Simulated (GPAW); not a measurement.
# Au (Fm-3m) in GPAW: notebook

The runs below take Au through relaxation of cell and atoms, single point, with PBEsol+D3(BJ), PBEsol+D3(BJ)+ATM, PBEsol+D4, PBE0.

All numbers are computed with GPAW 26.7.0; they aren't measurements. Logs are shortened: lines on timing, memory, paths and dates and some standing lists are left out, and cuts for length are marked. The log counts tension as positive stress, the text compression.

## 1. The crystal as given

The structure is cubic, space group Fm-3m (No. 225). The conventional cell has a = 4.070 Å, b = 4.070 Å, c = 4.070 Å, α = 90.00°, β = 90.00°, γ = 90.00°. Au (site symmetry m-3m) is surrounded by 12 Au at 2.88 Å.

## 2. Relaxation of cell and atoms, PBEsol+D3(BJ)

run.py reads:

```python
from ase import Atoms
from ase.calculators.mixing import SumCalculator
from ase.filters import FrechetCellFilter
from ase.io import write
from ase.optimize import BFGS
from dftd3.ase import DFTD3
from gpaw import GPAW, PW, setup_paths

setup_paths.insert(0, '.')

atoms = Atoms(['Au'],
              cell=[[0.0, 2.035, 2.035],
                    [2.035, 0.0, 2.035],
                    [2.035, 2.035, 0.0]],
              scaled_positions=[[0.0, 0.0, 0.0]],
              pbc=True)

calc = GPAW(mode=PW(600),
            xc='PBEsol',
            kpts={'size': (11, 11, 11), 'gamma': True},
            occupations={'name': 'fermi-dirac', 'width': 0.05},
            nbands=14,
            convergence={'density': 1e-05, 'forces': 0.0001},
            maxiter=150,
            txt='gpaw.txt')
atoms.calc = SumCalculator([calc, DFTD3(method='pbesol', damping='d3bj')])
opt = BFGS(FrechetCellFilter(atoms), trajectory='relax.traj', logfile='-')
done = opt.run(fmax=0.02, steps=60)
calc.write('gs.gpw')
write('result.traj', atoms)
print('Converged:', done)
print('Cell:', atoms.cell.cellpar().round(4))
print('Volume:', round(atoms.get_volume(), 4))
print(atoms.get_scaled_positions().round(5))
```

Potentials or basis: PAW data sets generated in the run's folder for this functional, pw.

On the command line:

```sh
> gpaw-setup -f PBEsol Au
> OMP_NUM_THREADS=1 python run.py
```

gpaw.txt:

```text
__  _  _
 | _ |_)|_||  |
 |__||  | ||/\| - 26.7.0

Input parameters:
  mode=PW(ecut=600.0),
  convergence={'density': 1e-05, 'forces': 0.0001},
  kpts=MonkhorstPack(size=(11, 11, 11), gamma=True),
  maxiter=150,
  nbands=14,
  occupations=Occupations(name='fermi-dirac', width=0.05),
  xc=XC(name='PBEsol')

Diagonalizing LCAO Hamiltonian
Converting LCAO to pw mode

       Au

Atoms  # Å, Bohr magnetons
|   | symbol |        x |        y |        z |    initial magnetic moments |
|---|--------|----------|----------|----------|-----------------------------|
| 0 |     Au | 0.000000 | 0.000000 | 0.000000 | ( 0.0000,  0.0000,  0.0000) |

Unit cell  # Å
| periodic |        x |        y |        z |  lengths |    angles |
|----------|----------|----------|----------|----------|-----------|
|      yes | 0.000000 | 2.035000 | 2.035000 | 2.877925 | 60.000000 |
|      yes | 2.035000 | 0.000000 | 2.035000 | 2.877925 | 60.000000 |
|      yes | 2.035000 | 2.035000 | 0.000000 | 2.877925 | 60.000000 |

Number of symmetries: 48
Symmetry operations  # r_c * U_cc + t_c -> r_c
|    | kind |            matrix            |
|----|------|------------------------------|
|  0 |  σ   |  1, 0, 0,  1, 0,-1,  1,-1, 0 |
|  1 |  C2  |  1, 0, 0,  1,-1, 0,  1, 0,-1 |
|  2 |  E   |  1, 0, 0,  0, 1, 0,  0, 0, 1 |
|  3 |  σ   |  1, 0, 0,  0, 0, 1,  0, 1, 0 |
|  4 |  C4  |  1, 0,-1,  1, 0, 0,  1,-1, 0 |
|  5 |  S6  |  1, 0,-1,  1,-1, 0,  1, 0, 0 |
|  6 |  σ   |  1, 0,-1,  0, 1,-1,  0, 0,-1 |
|  7 |  C3  |  1, 0,-1,  0, 0,-1,  0, 1,-1 |
|  8 |  S6  |  1,-1, 0,  1, 0, 0,  1, 0,-1 |
|  9 |  C4  |  1,-1, 0,  1, 0,-1,  1, 0, 0 |
| 10 |  C3  |  1,-1, 0,  0,-1, 1,  0,-1, 0 |
| 11 |  σ   |  1,-1, 0,  0,-1, 0,  0,-1, 1 |
| 12 |  σ   |  0, 1, 0,  1, 0, 0,  0, 0, 1 |
| 13 |  C4  |  0, 1, 0,  0, 1,-1, -1, 1, 0 |
| 14 |  C3  |  0, 1, 0,  0, 0, 1,  1, 0, 0 |
| 15 |  S6  |  0, 1, 0, -1, 1, 0,  0, 1,-1 |
| 16 |  C2  |  0, 1,-1,  1, 0,-1,  0, 0,-1 |
| 17 |  σ   |  0, 1,-1,  0, 1, 0, -1, 1, 0 |
| 18 |  S4  |  0, 1,-1,  0, 0,-1,  1, 0,-1 |
| 19 |  C4  |  0, 1,-1, -1, 1, 0,  0, 1, 0 |
| 20 |  C3  |  0, 0, 1,  1, 0, 0,  0, 1, 0 |
| 21 |  σ   |  0, 0, 1,  0, 1, 0,  1, 0, 0 |
| 22 |  S6  |  0, 0, 1,  0,-1, 1, -1, 0, 1 |
| 23 |  C4  |  0, 0, 1, -1, 0, 1,  0,-1, 1 |
| 24 |  S4  |  0, 0,-1,  1, 0,-1,  0, 1,-1 |
| 25 |  C3  |  0, 0,-1,  0, 1,-1,  1, 0,-1 |
| 26 |  C2  |  0, 0,-1,  0,-1, 0, -1, 0, 0 |
| 27 |  S6  |  0, 0,-1, -1, 0, 0,  0,-1, 0 |
| 28 |  S4  |  0,-1, 1,  1,-1, 0,  0,-1, 0 |
| 29 |  C4  |  0,-1, 1,  0, 0, 1, -1, 0, 1 |
| 30 |  C2  |  0,-1, 1,  0,-1, 0,  1,-1, 0 |
| 31 |  σ   |  0,-1, 1, -1, 0, 1,  0, 0, 1 |
| 32 |  C3  |  0,-1, 0,  1,-1, 0,  0,-1, 1 |
| 33 |  S6  |  0,-1, 0,  0, 0,-1, -1, 0, 0 |
[... 154 lines left out ...]
Fermi level: 9.964
Eigenvalues  # (at kpt = [0.000, 0.000, 0.000])
| band index |      eig [eV] | occ [0-2] |
|------------|---------------|-----------|
|          0 |        -0.057 |     2.000 |
|          1 |         5.220 |     2.000 |
|          2 |         5.220 |     2.000 |
|          3 |         5.220 |     2.000 |
|          4 |         6.774 |     2.000 |
|          5 |         6.774 |     2.000 |
|          6 |        25.779 |     0.000 |
|          7 |        29.603 |     0.000 |
|          8 |        29.603 |     0.000 |
|          9 |        29.603 |     0.000 |
|         10 |        33.575 |     0.000 |
|         11 |        38.016 |     0.000 |
|         12 |        38.016 |     0.000 |
|         13 |        38.016 |     0.000 |

No gap
No difference between direct/indirect transitions

Stress tensor  # eV/Ang^3
|         x |         y |         z |
|-----------|-----------|-----------|
| -0.029125 | -0.000000 | -0.000000 |
| -0.000000 | -0.029125 |  0.000000 |
| -0.000000 |  0.000000 | -0.029125 |

Forces  # eV/Ang
|       x |        y |       z |
|---------|----------|---------|
| 0.00000 | -0.00000 | 0.00000 |  # Au   0

Interpolating wave functions to new cell

       Au

Atoms  # Å, Bohr magnetons
|   | symbol |        x |         y |        z |    initial magnetic moments |
|---|--------|----------|-----------|----------|-----------------------------|
| 0 |     Au | 0.000000 | -0.000000 | 0.000000 | ( 0.0000,  0.0000,  0.0000) |

Unit cell  # Å
| periodic |        x |         y |         z |  lengths |    angles |
|----------|----------|-----------|-----------|----------|-----------|
|      yes | 0.000000 |  2.030366 |  2.030366 | 2.871371 | 60.000000 |
|      yes | 2.030366 | -0.000000 |  2.030366 | 2.871371 | 60.000000 |
|      yes | 2.030366 |  2.030366 | -0.000000 | 2.871371 | 60.000000 |

Number of symmetries: 48
Symmetry operations  # r_c * U_cc + t_c -> r_c
|    | kind |            matrix            |
|----|------|------------------------------|
|  0 |  σ   |  1, 0, 0,  1, 0,-1,  1,-1, 0 |
|  1 |  C2  |  1, 0, 0,  1,-1, 0,  1, 0,-1 |
|  2 |  E   |  1, 0, 0,  0, 1, 0,  0, 0, 1 |
|  3 |  σ   |  1, 0, 0,  0, 0, 1,  0, 1, 0 |
|  4 |  C4  |  1, 0,-1,  1, 0, 0,  1,-1, 0 |
|  5 |  S6  |  1, 0,-1,  1,-1, 0,  1, 0, 0 |
|  6 |  σ   |  1, 0,-1,  0, 1,-1,  0, 0,-1 |
|  7 |  C3  |  1, 0,-1,  0, 0,-1,  0, 1,-1 |
|  8 |  S6  |  1,-1, 0,  1, 0, 0,  1, 0,-1 |
|  9 |  C4  |  1,-1, 0,  1, 0,-1,  1, 0, 0 |
| 10 |  C3  |  1,-1, 0,  0,-1, 1,  0,-1, 0 |
| 11 |  σ   |  1,-1, 0,  0,-1, 0,  0,-1, 1 |
| 12 |  σ   |  0, 1, 0,  1, 0, 0,  0, 0, 1 |
| 13 |  C4  |  0, 1, 0,  0, 1,-1, -1, 1, 0 |
| 14 |  C3  |  0, 1, 0,  0, 0, 1,  1, 0, 0 |
| 15 |  S6  |  0, 1, 0, -1, 1, 0,  0, 1,-1 |
| 16 |  C2  |  0, 1,-1,  1, 0,-1,  0, 0,-1 |
| 17 |  σ   |  0, 1,-1,  0, 1, 0, -1, 1, 0 |
| 18 |  S4  |  0, 1,-1,  0, 0,-1,  1, 0,-1 |
| 19 |  C4  |  0, 1,-1, -1, 1, 0,  0, 1, 0 |
| 20 |  C3  |  0, 0, 1,  1, 0, 0,  0, 1, 0 |
| 21 |  σ   |  0, 0, 1,  0, 1, 0,  1, 0, 0 |
| 22 |  S6  |  0, 0, 1,  0,-1, 1, -1, 0, 1 |
| 23 |  C4  |  0, 0, 1, -1, 0, 1,  0,-1, 1 |
| 24 |  S4  |  0, 0,-1,  1, 0,-1,  0, 1,-1 |
| 25 |  C3  |  0, 0,-1,  0, 1,-1,  1, 0,-1 |
| 26 |  C2  |  0, 0,-1,  0,-1, 0, -1, 0, 0 |
| 27 |  S6  |  0, 0,-1, -1, 0, 0,  0,-1, 0 |
| 28 |  S4  |  0,-1, 1,  1,-1, 0,  0,-1, 0 |
| 29 |  C4  |  0,-1, 1,  0, 0, 1, -1, 0, 1 |
| 30 |  C2  |  0,-1, 1,  0,-1, 0,  1,-1, 0 |
| 31 |  σ   |  0,-1, 1, -1, 0, 1,  0, 0, 1 |
| 32 |  C3  |  0,-1, 0,  1,-1, 0,  0,-1, 1 |
| 33 |  S6  |  0,-1, 0,  0, 0,-1, -1, 0, 0 |
[... 153 lines left out ...]
Fermi level: 10.078
Eigenvalues  # (at kpt = [0.000, 0.000, 0.000])
| band index |      eig [eV] | occ [0-2] |
|------------|---------------|-----------|
|          0 |        -0.011 |     2.000 |
|          1 |         5.302 |     2.000 |
|          2 |         5.302 |     2.000 |
|          3 |         5.302 |     2.000 |
|          4 |         6.875 |     2.000 |
|          5 |         6.875 |     2.000 |
|          6 |        25.906 |     0.000 |
|          7 |        29.772 |     0.000 |
|          8 |        29.772 |     0.000 |
|          9 |        29.772 |     0.000 |
|         10 |        33.750 |     0.000 |
|         11 |        38.263 |     0.000 |
|         12 |        38.263 |     0.000 |
|         13 |        38.263 |     0.000 |

No gap
No difference between direct/indirect transitions

Stress tensor  # eV/Ang^3
|         x |         y |         z |
|-----------|-----------|-----------|
| -0.037843 |  0.000000 |  0.000000 |
|  0.000000 | -0.037843 |  0.000000 |
|  0.000000 |  0.000000 | -0.037843 |

Forces  # eV/Ang
|       x |        y |        z |
|---------|----------|----------|
| 0.00000 | -0.00000 | -0.00000 |  # Au   0

Interpolating wave functions to new cell

       Au

Atoms  # Å, Bohr magnetons
|   | symbol |        x |         y |         z |    initial magnetic moments |
|---|--------|----------|-----------|-----------|-----------------------------|
| 0 |     Au | 0.000000 | -0.000000 | -0.000000 | ( 0.0000,  0.0000,  0.0000) |

Unit cell  # Å
| periodic |        x |         y |         z |  lengths |    angles |
|----------|----------|-----------|-----------|----------|-----------|
|      yes | 0.000000 |  2.029655 |  2.029655 | 2.870366 | 60.000000 |
|      yes | 2.029655 | -0.000000 |  2.029655 | 2.870366 | 60.000000 |
|      yes | 2.029655 |  2.029655 | -0.000000 | 2.870366 | 60.000000 |

Number of symmetries: 48
Symmetry operations  # r_c * U_cc + t_c -> r_c
|    | kind |            matrix            |
|----|------|------------------------------|
|  0 |  σ   |  1, 0, 0,  1, 0,-1,  1,-1, 0 |
|  1 |  C2  |  1, 0, 0,  1,-1, 0,  1, 0,-1 |
|  2 |  E   |  1, 0, 0,  0, 1, 0,  0, 0, 1 |
|  3 |  σ   |  1, 0, 0,  0, 0, 1,  0, 1, 0 |
|  4 |  C4  |  1, 0,-1,  1, 0, 0,  1,-1, 0 |
|  5 |  S6  |  1, 0,-1,  1,-1, 0,  1, 0, 0 |
|  6 |  σ   |  1, 0,-1,  0, 1,-1,  0, 0,-1 |
|  7 |  C3  |  1, 0,-1,  0, 0,-1,  0, 1,-1 |
|  8 |  S6  |  1,-1, 0,  1, 0, 0,  1, 0,-1 |
|  9 |  C4  |  1,-1, 0,  1, 0,-1,  1, 0, 0 |
| 10 |  C3  |  1,-1, 0,  0,-1, 1,  0,-1, 0 |
| 11 |  σ   |  1,-1, 0,  0,-1, 0,  0,-1, 1 |
| 12 |  σ   |  0, 1, 0,  1, 0, 0,  0, 0, 1 |
| 13 |  C4  |  0, 1, 0,  0, 1,-1, -1, 1, 0 |
| 14 |  C3  |  0, 1, 0,  0, 0, 1,  1, 0, 0 |
| 15 |  S6  |  0, 1, 0, -1, 1, 0,  0, 1,-1 |
| 16 |  C2  |  0, 1,-1,  1, 0,-1,  0, 0,-1 |
| 17 |  σ   |  0, 1,-1,  0, 1, 0, -1, 1, 0 |
| 18 |  S4  |  0, 1,-1,  0, 0,-1,  1, 0,-1 |
| 19 |  C4  |  0, 1,-1, -1, 1, 0,  0, 1, 0 |
| 20 |  C3  |  0, 0, 1,  1, 0, 0,  0, 1, 0 |
| 21 |  σ   |  0, 0, 1,  0, 1, 0,  1, 0, 0 |
| 22 |  S6  |  0, 0, 1,  0,-1, 1, -1, 0, 1 |
| 23 |  C4  |  0, 0, 1, -1, 0, 1,  0,-1, 1 |
| 24 |  S4  |  0, 0,-1,  1, 0,-1,  0, 1,-1 |
| 25 |  C3  |  0, 0,-1,  0, 1,-1,  1, 0,-1 |
| 26 |  C2  |  0, 0,-1,  0,-1, 0, -1, 0, 0 |
| 27 |  S6  |  0, 0,-1, -1, 0, 0,  0,-1, 0 |
| 28 |  S4  |  0,-1, 1,  1,-1, 0,  0,-1, 0 |
| 29 |  C4  |  0,-1, 1,  0, 0, 1, -1, 0, 1 |
| 30 |  C2  |  0,-1, 1,  0,-1, 0,  1,-1, 0 |
| 31 |  σ   |  0,-1, 1, -1, 0, 1,  0, 0, 1 |
| 32 |  C3  |  0,-1, 0,  1,-1, 0,  0,-1, 1 |
| 33 |  S6  |  0,-1, 0,  0, 0,-1, -1, 0, 0 |
[... 152 lines left out ...]
Fermi level: 10.096
Eigenvalues  # (at kpt = [0.000, 0.000, 0.000])
| band index |      eig [eV] | occ [0-2] |
|------------|---------------|-----------|
|          0 |        -0.004 |     2.000 |
|          1 |         5.315 |     2.000 |
|          2 |         5.315 |     2.000 |
|          3 |         5.315 |     2.000 |
|          4 |         6.890 |     2.000 |
|          5 |         6.890 |     2.000 |
|          6 |        25.926 |     0.000 |
|          7 |        29.799 |     0.000 |
|          8 |        29.799 |     0.000 |
|          9 |        29.799 |     0.000 |
|         10 |        33.777 |     0.000 |
|         11 |        38.301 |     0.000 |
|         12 |        38.301 |     0.000 |
|         13 |        38.301 |     0.000 |

No gap
No difference between direct/indirect transitions

Stress tensor  # eV/Ang^3
|         x |         y |         z |
|-----------|-----------|-----------|
| -0.039224 | -0.000000 |  0.000000 |
| -0.000000 | -0.039224 | -0.000000 |
|  0.000000 | -0.000000 | -0.039224 |

Forces  # eV/Ang
|        x |       y |       z |
|----------|---------|---------|
| -0.00000 | 0.00000 | 0.00000 |  # Au   0

# Writing to gs.gpw (mode='')
```

Run time: 25 s. Hardware: 1 thread of Intel Xeon Platinum 8488C (Sapphire Rapids), shared host; peak memory 0.17 GiB.

Results:

```
Free energy                            : -4.4757 eV
Relaxed volume                         : 16.72 Å³/atom
Relaxed cell                           : a = 2.870 Å, b = 2.870 Å, c = 2.870 Å, α = 60.00°, β = 60.00°, γ = 60.00°
Space group after relaxing (to 0.05 Å) : Fm-3m (No. 225)
Energy gained by relaxing              : 0.5 meV/atom
Ionic steps                            : 3
Pressure after relaxing                : 0.0 GPa
Band gap on the k mesh                 : none (metal or under the smearing width)
Dispersion energy per atom             : -0.643 eV
```

The path:
| step | energy change (eV) | largest force (eV/Å) | pressure (GPa) | volume (Å³) |
| --- | --- | --- | --- | --- |
| 1 | 0.0000 | 0.0000 | -1.52 | 16.85 |
| 2 | -0.0005 | 0.0000 | -0.20 | 16.74 |
| 3 | -0.0005 | 0.0000 | 0.01 | 16.72 |

Final structure:
```
Au
1.0
     0.00000    2.02966    2.02966
     2.02966    0.00000    2.02966
     2.02966    2.02966    0.00000
Au
1
Direct
  0.00000 0.00000 0.00000
```

Caveat: with this Au data set, volumes or pressures lay over 1.5 % or 2 GPa off other programs in two to four cells of ten; the real-space grid changes only in steps as the cell moves; pairwise dispersion overbinds metals, which lowers pressure and volume.

(Continued in part 2 of 2.)
